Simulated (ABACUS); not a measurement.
Crystal: NiS.

```
Ni S
1.0
     3.42500    0.00000    0.00000
    -1.71250    2.96614    0.00000
     0.00000    0.00000    5.34000
Ni S
2 2
Direct
  0.00000 0.00000 0.50000
  0.00000 0.00000 0.00000
  0.66667 0.33333 0.75000
  0.33333 0.66667 0.25000
```

| Quantity | Value |
| --- | --- |
| Program | ABACUS 3.10.1 |
| Task | relaxation of cell and atoms |
| Functional | PBE |
| Potentials or basis | PseudoDojo NC SR 0.4.1 PBE standard |
| Cutoff | 1333 eV |
| Density cutoff | 5333 eV |
| Basis | plane waves |
| k mesh | 6 × 6 × 4 |
| Occupations | fermi-dirac, width 0.05 eV |
| Spin | collinear spin, ferromagnetic start |
| Starting moments | [1.0, 1.0, 0.0, 0.0] μB |

At the start: pressure -1.9 GPa; volume 13.56 Å³/atom.

Problem. Where does the relaxation end?

Solution. Over 7 steps the energy falls by 5.8 meV/atom and the volume is 13.36 Å³/atom (-1.5 %); space group P6_3/mmc (No. 194, to 0.05 Å); moment 0.00 μB per cell.

Step by step:
```
step  energy change (eV)  largest force (eV/Å)  pressure (GPa)  volume (Å³)
   1              0.0000                0.0000           -1.89        54.25
   2             -0.0146                0.0000            1.34        52.95
   3             -0.0147                0.0000            1.24        53.00
   4             -0.0227                0.0000            0.47        53.26
   5             -0.0233                0.0000            0.22        53.36
   6             -0.0234                0.0000           -0.15        53.50
   7             -0.0234                0.0000            0.01        53.44
```

Final structure:
```
Ni S
1.0
     3.45347    0.00000    0.00000
    -1.72674    2.99080    0.00000
     0.00000    0.00000    5.17428
Ni S
2 2
Direct
  0.00000 0.00000 0.50000
  0.00000 0.00000 0.00000
  0.66667 0.33333 0.75000
  0.33333 0.66667 0.25000
```

Cost: the PBE cell relaxation behind this (4 atoms in its input) needed 3.2 min (wall time) on 4 MPI ranks of Intel Xeon Platinum 8488C (Sapphire Rapids). The host was shared with other jobs, which can slow a run.
